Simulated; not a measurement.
**YSb: the effect of target pressure**

YSb:

```
Sb Y
1.0
     0.00000    3.09500    3.09500
     3.09500    0.00000    3.09500
     3.09500    3.09500    0.00000
Sb Y
1 1
Direct
  0.00000 0.00000 0.00000
  0.50000 0.50000 0.50000
```

Alike in all runs:

| Item | Value |
| --- | --- |
| Program | unnamed code |
| Task | relaxation of cell and atoms |
| Functional | LDA |
| Potentials or basis | all-electron LAPW, scalar-relativistic |
| Basis error allowed | 0.001 eV/atom |
| k mesh | 8 × 8 × 8 |
| Occupations | fermi-dirac, width 0.05 eV |
| Spin | no spin polarisation |

Each run relaxes the cell or the atoms first.

| target pressure | target pressure | relaxed volume (Å³/atom) |
| --- | --- | --- |
| 0 GPa | - | 27.85 |
| 2 GPa | 2 GPa | 27.11 |
| 5 GPa | 5 GPa | 26.14 |
| 10 GPa | 10 GPa | 24.84 |
| 20 GPa | 20 GPa | 22.92 |
| 30 GPa | 30 GPa | ? |

What does the run with target pressure 30 GPa give?

Relaxed volume 21.52 Å³/atom.

Worked out: In Murnaghan's law V^(-B') rises as a straight line in P. The other rows fit best with B' = 3.7, V0 = 27.85 Å³/atom and B0 = 70 GPa, which gives 21.55 Å³/atom at 30 GPa, against the run's 21.52.

Caveats: the volume moved by over 15 % (some runs).

Run times: 6 timed runs behind this (LDA cell relaxation; inputs of 2 atoms) took 22 to 27 s of wall time each (median 24 s), on one thread of Arm Neoverse V2. Launch command: `dft run input.yaml --threads 1 --pin off --max-ram 3072MiB --backend cpu --events-out ev --progress --plain --runs-dir out`. The hosts were shared, and the program was a development build.
